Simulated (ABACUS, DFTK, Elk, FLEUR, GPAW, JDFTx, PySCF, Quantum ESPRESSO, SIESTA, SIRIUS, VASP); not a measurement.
# GaAs: programs and potentials compared

```
As Ga
1.0
     0.00000    2.82685    2.82685
     2.82685    0.00000    2.82685
     2.82685    2.82685    0.00000
As Ga
1 1
Direct
  0.75000 0.75000 0.75000
  0.00000 0.00000 0.00000
```

Alike in all runs: functional PBEsol; k mesh 8 × 8 × 8; occupations fermi-dirac, width 0.05 eV; no spin polarisation; no spin-orbit coupling. Pressure is positive in compression and, in plane waves, holds the error of the finite cutoff.

| program and potentials | plane-wave cutoff (eV) | notes | band gap (eV) | pressure (GPa) |
| --- | --- | --- | --- | --- |
| DFTK, PseudoDojo SR PBEsol 0.4.1 standard (PBEsol) | 1143 | 14 valence electrons an atom on average | 0.44 | 0.26 |
| PySCF, DZVP-MOLOPT-SR/GTH-PBE (potentials made for PBE) | - | atomic basis; potentials made for PBE; 9 valence electrons an atom on average | 0.39 | - |
| JDFTx, PseudoDojo-SR-PBEsol-0.4.1-standard with smoothed tails | 1143 | 14 valence electrons an atom on average | 0.44 | 0.26 |
| SIRIUS, all-electron FP-LAPW, apw+lo standard | - | - | 0.44 | - |
| ABACUS, PseudoDojo NC SR 0.4.1 PBEsol standard, plane waves | 1143 | 14 valence electrons an atom on average | 0.44 | 0.25 |
| SIESTA, files PseudoDojo sr-pbesol-0.4.1-standard, DZP (energy shift 0.003 Ry; two zetas on semicore shells) | - | atomic basis; 14 valence electrons an atom on average | 0.59 | 0.91 |
| GPAW, PAW data sets generated for this functional | 600 | 4 valence electrons an atom on average | 0.51 | 1.30 |
| Elk, all-electron APW+lo, large basis | - | - | 0.44 | - |
| SIRIUS, PseudoDojo 0.4.1 PBEsol standard (scalar relativistic) | 1152 | 14 valence electrons an atom on average | 0.44 | 0.26 |
| VASP, PBE PAW files As, Ga_d, 520 eV | 520 | potentials made for PBE; 9 valence electrons an atom on average | 0.46 | 0.34 |
| Quantum ESPRESSO, GBRV 1.5 PBEsol | 762 | 12 valence electrons an atom on average | ? | ? |
| FLEUR, all-electron, FLAPW | - | - | 0.45 | - |

Question: Estimate from the other rows what the run with Quantum ESPRESSO, GBRV 1.5 PBEsol gave.

Answer: Band gap 0.45 eV; pressure 0.47 GPa. The other rows, which needn't bracket it: band gap 0.39 to 0.59; pressure 0.25 to 1.30.

Timing: PBEsol single point in Quantum ESPRESSO, 22 s on 2 MPI ranks. The hosts were shared with other jobs, which can slow a run. The version of Quantum ESPRESSO was 7.5.
